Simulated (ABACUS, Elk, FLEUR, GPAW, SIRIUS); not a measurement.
Equation of state of SrCl2 under PBEsol

```cif
data_structure
_symmetry_space_group_name_H-M 'Fm-3m'
_symmetry_Int_Tables_number 225
_cell_length_a 6.9767
_cell_length_b 6.9767
_cell_length_c 6.9767
_cell_angle_alpha 90.000
_cell_angle_beta 90.000
_cell_angle_gamma 90.000
_cell_volume 339.59
loop_
_atom_site_label
_atom_site_type_symbol
_atom_site_symmetry_multiplicity
_atom_site_Wyckoff_symbol
_atom_site_fract_x
_atom_site_fract_y
_atom_site_fract_z
_atom_site_occupancy
Sr1 Sr 4 a 0.00000 0.00000 0.00000 1
Cl1 Cl 8 c 0.25000 0.25000 0.75000 1
```

The cell was scaled at fixed shape and fractions and run with SIRIUS, PseudoDojo 0.4.1 PBEsol standard (scalar relativistic), cutoff 937 eV; PBEsol, k mesh 7 × 7 × 7 on the cell of 3 atoms, fermi-dirac occupations of 0.05 eV, no spin polarisation, no spin-orbit coupling. Energies are those that the program minimises, any entropy of the smearing included.

```csv
V (Å³/atom),energy over the lowest row (meV/atom)
26.6009,3.035
27.1669,?
27.7329,0.000
28.2989,2.584
28.8648,7.511
29.4308,14.527
29.9968,23.404
```

Question: Fit the third-order Birch-Murnaghan form, give V0, B0 and B′, and predict the energy left open.

Answer: With y = (V0/V)^(2/3), E = E0 + (9 V0 B0/16) [(y - 1)³ B′ + (y - 1)² (6 - 4y)]. Least squares through the rows shown give V0 = 27.4560 Å³/atom, E0 = -0.327 meV, B0 = 38.13 GPa (1 eV/Å³ = 160.218 GPa) and B′ = 4.59, with a largest miss of 0.006 meV. At V = 27.1669 the form with these constants gives 0.042 meV; the run gave 0.044 meV an atom. Other set-ups at this level, from all their volumes (Å³/atom, GPa): ABACUS, PseudoDojo NC SR 0.4.1 PBEsol standard, plane waves: V0 27.456, B0 38.13; Elk, all-electron APW+lo, large basis: V0 27.471, B0 38.08; FLEUR, all-electron, FLAPW: V0 27.473, B0 38; GPAW, PAW data sets generated for this functional: V0 27.602, B0 38.23.

Wall times with 3 atoms in the input: PBEsol equation of state in GPAW, 3 min on one thread. Each time covers all that its run computed. The hosts were shared with other jobs.
